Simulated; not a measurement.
The computed numbers are results of PBE+U (U_eff = 6 eV on X's open shell), scalar-relativistic (collinear spin) in a plane-wave PAW code at 420 eV, Γ-centred 6×6×4 mesh, 0.05 eV Gaussian smearing; PAW files: the program's generated set soft_2.

A compound XCd2P2 has these computed properties.

```yaml
Space_group: P-3m1 (No. 164)
Conventional_cell: a = 4.365 Å, b = 4.365 Å, c = 7.212 Å, α = 90.00°, β = 90.00°, γ = 120.00°
Volume: 23.80 Å³/atom
Band_gap: 0.39 eV
Smallest_direct_gap: 0.39 eV (over both spins)
Magnetic_state: ferromagnetic (the only order tried)
Site_spin_moments: X 6.89 μB
Spin_moment_of_the_cell: 7.00 μB
Bader_charges: Cd 0.49; X 1.32; P -1.15 e
f_electrons_orthogonalised_atomic_orbitals: X 6.99
Bulk_modulus_Birch–Murnaghan: 54 GPa
Pressure_derivative_B0′: 4.3
Shear_modulus_Hill: 35 GPa
Young's_modulus: 87 GPa
Poisson's_ratio: 0.24
Elastically_stable: yes
```

Sites: Cd on 2d, X on 1a, P on 2d.

Problem. Which element is X?
A. Tb
B. Eu
C. Sm
D. Pm

Solution. B. X is Eu, so the compound is EuCd2P2.

The chain of runs began from a structure of the Materials Project database, expanded in volume; all values here are this work's own. Such entries can be computed or ordered models and not known phases.

Scalar-relativistic only: spin–orbit splittings of the heavy atoms' levels are missing. The run wasn't fully tested for a lower electronic state. Site moments are of spin, integrated over atomic spheres. Only parallel moments were tried, so the real magnetic order may be another.

Run times: 9 of the runs behind this (inputs of 5 atoms) took 22 s to 3 min of wall time each (median 25 s), on 4 threads of Arm Neoverse V2. Among them: PBE+U fixed-volume relaxation (7 runs), 22 to 27 s each; PBE+U elastic-constant run, 3 min. Each time covers all that its run computed. The hosts were shared, so the times are rough. The program was a development build.
